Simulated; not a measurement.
The system is NbB2.

```xyz
3
Lattice="3.0860 0.0000 0.0000 -1.5430 2.6726 0.0000 0.0000 0.0000 3.3060" Properties=species:S:1:pos:R:3 pbc="T T T"
Nb    0.0000    0.0000    0.0000
B     1.5430    0.8909    1.6530
B     0.0000    1.7817    1.6530
```

Program: an electronic-structure code. Alike in all runs: potentials or basis built-in PAW; no spin polarisation; cell as given; k mesh 10 × 10 × 8; cutoff (eV) 420.

**Question.** Order these runs on this cell by their pressure, lowest first.
A. level PBEsol; smearing fermi-dirac 0.05 eV; points for each segment of the path 14
B. level RPBE; smearing gaussian 0.1 eV
C. level PBE; smearing gaussian 0.05 eV
D. level LDA; smearing fermi-dirac 0.05 eV; points for each segment of the path 14

**Answer.** D (-5.0 GPa), A (0.5 GPa), C (6.3 GPa), B (10.4 GPa).

Caveats: the PAW data sets come from PBE, with cores solved anew for the run's functional, which leaves a small shift of forces and pressure (some runs).

Cost: 4 timed runs behind this (inputs of 3 atoms) took 0.98 to 1.2 s of wall time each, on 2 threads of Intel Xeon Platinum 8259CL (Skylake/Cascade Lake) or Intel Xeon Platinum 8375C (Ice Lake). The hosts were shared, so the times are rough. The program was a development build.
